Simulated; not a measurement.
## CrB: strain energy, fitted

CrB, Cmcm, a = 2.893 Å, b = 7.773 Å, c = 2.894 Å. The structure is a COD entry; whether it is the stable form wasn't checked. The program: PBEsol, PAW, 420 eV, Γ-centred 12×6×12 mesh on 8 atoms, Gaussian smearing 0.10 eV; no spin polarisation. Series: equal strain along all axes, cell held, atoms relaxed; x is the strain in per cent. y is the free energy over the unstrained cell, V0 = 8.135 Å³/atom.

```tsv
x (%)	y (meV/atom)
-6.0	319.94
-4.0	133.19
-2.0	31.21
0.0	0.00
2.0	27.53
4.0	103.38
6.0	?
```

Question: Fit y = c2 x² + c3 x³ to the other rows, turn c2 into a modulus, and predict the missing energy.

Answer: Least squares on the rows shown. y = 7.4164 x² − 0.24327 x³. In eV per unit strain² c2 is 74.16; the stiffness is B for this strain (E = 9/2 B V0 ε², shape held): 2 × 74.16 × 160.2 / (9 × 8.135) = 325 GPa. At x = 6.0 the fit asked for gives 214.44 meV/atom. The run gave 218.38 meV/atom, so the fit is 3.94 meV/atom too low, 1.2 % of the span of the series, against an rms of 0.55 meV/atom on the fitted rows. The row lies outside the fitted range. With a term in x⁴ added, a fit to the same known rows predicts 219.31 meV/atom, so most of the miss is curvature that the known rows already hold.

Spin polarisation was left out, and a magnetic state may lie lower.

Wall time of the runs with 8 atoms in the input, where recorded: PBEsol single point, 30 s; PBEsol relaxation (6 runs), 98 s to 2.4 min each. They ran on one thread of Arm Neoverse V1. Each time covers all that its run computed. The hosts were shared, so the times are rough. The program was a development build.
